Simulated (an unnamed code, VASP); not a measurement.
# Cross-check of Sn24O47 (V_O hop (2.6 A)) between VASP and the unnamed code

Wanted: the spread between two codes on one cell, functional and k mesh. The cell is taken from a series of runs on this material, whose earlier steps may have relaxed, scaled, displaced or heated it; both programs get it as it stands.

Program: the unnamed code. Level of theory: plane waves, with VASP 6.6.1 beside it; r2SCAN. Results are calculated unless marked as measured.

### 1. Starting point

The cell holds 71 atoms: 24 Sn and 47 O. Its edges and angles: a = 9.537 Å, b = 9.537 Å, c = 9.637 Å, α = 90.0°, β = 90.0°, γ = 90.0°. It derives from SnO2 (SnO2 (P4_2/mnm)). Nearest the centre at fractional (0.500, 0.500, 0.500): O52 at 0.10 Å, Sn22 at 1.85 Å, Sn24 at 1.86 Å, O66 at 2.64 Å, O70 at 2.64 Å, O32 at 2.65 Å, O36 at 2.66 Å, Sn3 at 3.31 Å.

### 2. VASP: single point, r2SCAN

With cell and atoms fixed, the geometry can't cause a difference; cores, projectors, grids and the points listed under the comparison can.

Lines of VASP's logs that name or quote its potential files are left out.

The input, INCAR:

```
SYSTEM = Sn24O47
PREC = Accurate
ENCUT = 580
EDIFF = 1E-06
NELM = 120
ISMEAR = 0
SIGMA = 0.01
LREAL = Auto
ALGO = Normal
METAGGA = R2SCAN
LASPH = .TRUE.
NBANDS = 360
LORBIT = 11
LWAVE = .FALSE.
LCHARG = .FALSE.
ISIF = 2
ISYM = 0
GGA_COMPAT = .FALSE.
EFERMI = MIDGAP
LMIXTAU = .TRUE.
NCORE = 2
```

The input, POSCAR:

```
Sn24O47
1.0
    9.5368018790      0.0000000000      0.0000000000
    0.0000000000      9.5368018790      0.0000000000
    0.0000000000      0.0000000000      9.6372846376
Sn O
24 47
Direct
    0.2474471520      0.2472369752      0.1665359584
    0.9998752420      0.9996904630      0.0004022960
    0.2544616685      0.2542503601      0.5004408990
    0.0006553800      0.0004115433      0.3331817092
    0.2475025687      0.2472928109      0.8344505268
    0.0007294170      0.0004801302      0.6676111265
    0.2475971276      0.7524681200      0.1659672153
    0.9998497765      0.4998755249      0.0004085039
    0.2427148329      0.7563919555      0.5003983331
    0.0000034548      0.4997530084      0.3336067907
    0.2475197746      0.7523856741      0.8348525895
    0.0001154203      0.4995696226      0.6672241304
    0.7526783314      0.2473842185      0.1659699402
    0.5000949375      0.9996342444      0.0004089377
    0.7566394602      0.2424603281      0.5003982095
    0.4999609957      0.9997981260      0.3336077628
    0.7525993874      0.2473032396      0.8348513544
    0.4997764758      0.9999121856      0.6672245344
    0.7521449174      0.7519339826      0.1665171401
    0.4996668177      0.4994785614      0.0004393271
    0.7490757871      0.7488651320      0.5004040009
    0.5010476744      0.5008132305      0.3078617678
    0.7522162910      0.7520057228      0.8341637110
    0.5010187808      0.5007749889      0.6929975089
    0.0934334932      0.3999807263      0.1673593722
    0.4001696648      0.0932005666      0.1673535712
    0.1511093048      0.1509307818      0.0002558693
    0.3461065584      0.3458761880      0.0007649377
    0.0960838312      0.4013424113      0.5003507196
    0.4015166762      0.0958382425      0.5003500624
    0.1528781955      0.1526947974      0.3357162555
    0.3473556558      0.3471211268      0.3266605856
    0.0939257717      0.4004260092      0.8336080018
    0.4006189455      0.0936972428      0.8336156662
    0.1529357633      0.1527494015      0.6648390218
    0.3474196136      0.3471831869      0.6745998711
    0.0969208314      0.9034627001      0.1683495052
    0.4001537325      0.6008767241      0.1582688389
    0.1512571560      0.6541076336      0.0002664815
    0.3457346640      0.8484512568      0.0005407878
    0.0950909201      0.9040984848      0.5003913456
    0.1618347138      0.6459482002      0.3350941170
    0.3546956179      0.8368382265      0.3363998097
    0.0968418341      0.9033837024      0.8324593013
    0.3999870449      0.6006966977      0.8425919881
    0.1626236114      0.6452750661      0.6650072680
    0.3540475354      0.8375844077      0.6651274709
    0.6011327322      0.3999795316      0.1582476115
    0.9036402608      0.0966755938      0.1683721212
    0.6543069454      0.1510598459      0.0002675640
    0.8487148592      0.3454645106      0.0005416548
    0.4925744421      0.4923531149      0.5004860364
    0.9042990930      0.0948141881      0.5003937523
    0.6461111151      0.1616820474      0.3351110104
    0.8370679268      0.3544565884      0.3364139952
    0.6009571744      0.3998113456      0.8426203060
    0.9035639264      0.0965965009      0.8324351703
    0.6454396651      0.1624713430      0.6649920210
    0.8378070840      0.3538135169      0.6651118264
    0.5991476235      0.9050721139      0.1674842734
    0.9052363669      0.5988910756      0.1674740822
    0.6537254788      0.6535696926      0.0000893502
    0.8486945664      0.8484532378      0.0005826868
    0.5993723186      0.9047966831      0.5004791998
    0.9049693644      0.5991248078      0.5004772860
    0.6529004573      0.6527156633      0.3295836598
    0.8479435785      0.8476886264      0.3348100536
    0.5996038004      0.9055779379      0.8331985792
    0.9057443346      0.5993493678      0.8332094335
    0.6529777995      0.6527901356      0.6708032269
    0.8480126729      0.8477556248      0.6662538047
```

The input, KPOINTS:

```
Points of the shifted mesh
1
Reciprocal
 0.2500000000  0.2500000000  0.2500000000 1
```

The projector-augmented-wave data sets are Sn_d and O (PBE family, release 64).

Command:

```
mpirun -np 8 vasp_std
```

Numbers of over 12 decimals in the logs are rounded to 6 here.

What it wrote:

```text
[banner, memory and clock lines left out]
running    8 mpi-ranks, on    1 nodes
[...]
|                                                                             |
|               ----> ADVICE to this user running VASP <----                  |
|                                                                             |
|     You enforced a specific xc type in the INCAR file but a different       |
|     [... a line on the potential file left out ...]
|     I HOPE YOU KNOW WHAT YOU ARE DOING!                                     |
|                                                                             |

 LDA part: xc-table for (None), standard interpolation
 POSCAR, INCAR and KPOINTS ok, starting setup
[...]
entering main loop
       N       E                     dE             d eps       ncg     rms          rms(c)
DAV:   1     0.143502828393E+05    0.14350E+05   -0.25116E+05   720   0.297E+03
DAV:   2     0.268598346694E+04   -0.11664E+05   -0.11208E+05   720   0.946E+02
DAV:   3    -0.729356760754E+03   -0.34153E+04   -0.32566E+04   752   0.380E+02
DAV:   4    -0.120099660396E+04   -0.47164E+03   -0.46047E+03   824   0.148E+02
[...]
DAV:  23    -0.100242010065E+04   -0.24132E-05   -0.41488E-06   576   0.754E-03    0.130E-03
DAV:  24    -0.100242010321E+04   -0.25579E-05   -0.90854E-07   424   0.377E-03    0.755E-04
DAV:  25    -0.100242010353E+04   -0.32244E-06   -0.27382E-07   384   0.193E-03
   1 F= -.10024201E+04 E0= -.10024201E+04  d E =0.000000E+00
```

OUTCAR, selected parts (step 2):

```text
 POSITION                                       TOTAL-FORCE (eV/Angst)
 -----------------------------------------------------------------------------------
      2.35985      2.35785      1.60495         0.014994      0.015545      0.017163
      9.53561      9.53385      0.00388         0.003233     -0.001100      0.003964
      2.42675      2.42474      4.82289         0.010225      0.013540     -0.002172
      0.00625      0.00392      3.21097        -0.011245     -0.007985      0.046046
      2.36038      2.35838      8.04184         0.016034      0.015624     -0.012246
      0.00696      0.00458      6.43396        -0.015510     -0.011844     -0.048253
      2.36128      7.17614      1.59947         0.046206     -0.046342      0.025920
      9.53537      4.76721      0.00394         0.001061     -0.001000      0.004661
      2.31472      7.21356      4.82248         0.099806     -0.095296      0.001811
      0.00003      4.76605      3.21506        -0.000385      0.001519      0.012826
      2.36055      7.17535      8.04571         0.044412     -0.045168     -0.028051
      0.00110      4.76430      6.43023         0.000225      0.005019     -0.017588
      7.17814      2.35925      1.59950        -0.043433      0.044034      0.023673
      4.76931      9.53331      0.00394         0.002535     -0.000186      0.003468
[...]
-----------------------------------------------------------------------------------
    total drift:                               -0.016676      0.002329      0.022781

  FREE ENERGIE OF THE ION-ELECTRON SYSTEM (eV)
  ---------------------------------------------------
  free  energy   TOTEN  =     -1002.4201035340 eV

  energy  without entropy=    -1002.4201035340  energy(sigma->0) =    -1002.42010353

[... 1 further part left out ...]
```

The run ends at a pressure of 4.15 GPa, with forces up to 0.18 eV/Å.

[end of part 1 of 2]

[Lines on the potential files, build, host, timing and source positions are cut from VASP's logs without a mark.]

[Logs are printed without paths, hosts, clocks, repeated set-up lines and the standing remarks that a program may print on its own settings, such as how far it seeks lower states.]

[Hosts, paths, dates, database ids (printed as entryN), source tags and the programs' standing remarks are cut or masked in the printed files.]

[VASP runs that did not converge can be left out without a line of their own.]
